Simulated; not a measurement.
Structure: LuBi2O4Cl (started from an entry of an open crystallographic database), at its r2SCAN+rVV10 minimum. Space group P4/mmm (No. 123), tetragonal; conventional cell a = 3.817 Å, c = 8.844 Å, 16.11 Å³ an atom. Around Lu lie 8 O at 2.33 Å; around Bi lie 4 O at 2.21 Å and 4 Cl at 3.33 Å; around Cl lie 8 Bi at 3.33 Å; around O lie 2 Bi at 2.21 Å and 2 Lu at 2.33 Å.

```
Lu Bi Cl O
1.0
     3.81737    0.00000    0.00000
     0.00000    3.81737    0.00000
     0.00000    0.00000    8.84354
Lu Bi Cl O
1 2 1 4
Direct
  0.00000 0.00000 0.00000
  0.50000 0.50000 0.72140
  0.50000 0.50000 0.27860
  0.00000 0.00000 0.50000
  0.50000 0.00000 0.84844
  0.00000 0.50000 0.84844
  0.50000 0.00000 0.15156
  0.00000 0.50000 0.15156
```

4 runs of the program on this cell differ in the functional (and in the settings that go with it). Levels are in eV from each run's valence top; v1 is the last filled band, c1 the first empty one.

Run A, mean stress +1.4 GPa (compression positive):
```tsv
point	v2	v1	c1	c2
Γ	-0.76	-0.26	1.79	4.47
X	-0.48	-0.45	3.54	5.39
M	-0.82	0.00	4.37	4.37
Z	-0.76	-0.64	2.37	3.77
```

Run B, mean stress +2.1 GPa (compression positive):
```tsv
point	v2	v1	c1	c2
Γ	-0.96	-0.24	2.66	5.45
X	-0.40	-0.35	4.44	6.45
M	-0.80	-0.23	5.33	5.33
Z	-0.96	-0.71	3.23	4.77
```

Run C, mean stress -3.6 GPa (compression positive):
```tsv
point	v2	v1	c1	c2
Γ	-0.78	-0.34	1.16	3.86
X	-0.53	-0.50	2.87	4.75
M	-0.85	0.00	3.75	3.75
Z	-0.79	-0.71	1.70	3.24
```

Run D, mean stress +0.4 GPa (compression positive):
```tsv
point	v2	v1	c1	c2
Γ	-0.85	-0.19	2.53	5.28
X	-0.38	-0.34	4.31	6.26
M	-0.76	-0.10	5.17	5.17
Z	-0.85	-0.63	3.13	4.55
```

**Question.** Match the runs to LDA, r2SCAN, r2SCANh, DDH-PBE0.

**Answer.** A is r2SCAN, B is DDH-PBE0, C is LDA, D is r2SCANh. In order of the gap: LDA 1.16, r2SCAN 1.79, r2SCANh 2.53, DDH-PBE0 2.66 eV.

The values are computed, spin-unpolarised, and not measurements.

Spin-orbit coupling is left out; in compounds of Pb, Bi, Tl or Hg it can lower a gap by up to about 1 eV, split its edges or invert the bands.

The program warns that its thresholds are loose for a hybrid's stress.

The meshes of the hybrids are coarse, so their gaps aren't converged to the digits shown.

Time and hardware: 8 timed runs behind this (inputs of 8 atoms) took 2.4 to 48 s of wall time each (median 22 s), on 4 threads of Intel Xeon 6975P-C (Granite Rapids). Of these: LDA single point, 2.4 s; PBE band structure, 3.9 s; r2SCAN single point, 5 s; r2SCAN+rVV10 relaxation, 30 s; r2SCANh single point, 43 s. Launch command: `dft run input.yaml --threads 4 --pin off --max-ram 7372MiB --backend cpu --events-out ev --progress --plain --runs-dir out`. Each time covers all that its run computed. The hosts were shared, so the times are rough. The program was a development build.
